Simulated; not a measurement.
Runs of the program on SnO. It takes space group P4/nmm (No. 129, tetragonal). The conventional cell has a = 3.814 Å, b = 3.814 Å, c = 4.887 Å, α = 90.00°, β = 90.00°, γ = 90.00°. Sn (site symmetry 4mm) has 4 O at 2.23 Å as nearest neighbours. O (site symmetry -4m2) has 4 Sn at 2.23 Å as nearest neighbours. The cell is a database's computed one.

```tsv
level	potentials or basis	spin	cell	k mesh	gap on the mesh (eV)	pressure (GPa)	largest force (eV/Å)
r2SCAN	all-electron LAPW, scalar-relativistic	off	as given	7 × 7 × 6	(a)	-0.4	0.13
PBEsol	all-electron LAPW, relativistic spinors	SOC, no magnetisation	as given	5 × 5 × 4	-	-0.6	0.07
PBEsol	all-electron LAPW, scalar-relativistic	off	as given	7 × 7 × 6	0.36	-0.6	0.07
LDA	all-electron LAPW, scalar-relativistic	off	as given	7 × 7 × 6	0.46	-3.3	0.24
PBEsol	all-electron LAPW, scalar-relativistic	off	as given	5 × 5 × 4	-	(b)	0.07
PBEsol	all-electron LAPW, scalar-relativistic	off	strain_xy = 0	7 × 7 × 6	0.36	-0.6	0.07
```

Alike in all rows: task band structure; cutoff (eV) 318; smearing fermi-dirac 0.05 eV; basis error allowed 0.002 eV/atom.

Task: Estimate the missing entries.

Result: (a) 0.50; (b) -0.5.

Caveats: spin-orbit coupling is left out, which moves the levels of the heavy elements (some runs); the mesh misses the band edges, which the band path finds closer together (some runs).

A k mesh can miss the band edges, and rows without SOC leave out spin-orbit coupling on Sn.

Runs at the PBE level aren't shown here.

Wall times with 4 atoms in the input: PBEsol band structure (3 runs), 12 to 26 s each; LDA band structure, 28 s; r2SCAN band structure, 32 s; PBEsol band structure with spin-orbit coupling, 92 s. They ran on 2 threads of Arm Neoverse V2. The times give a sense of scale, and aren't a controlled comparison. The hosts were shared, and the program was a development build.
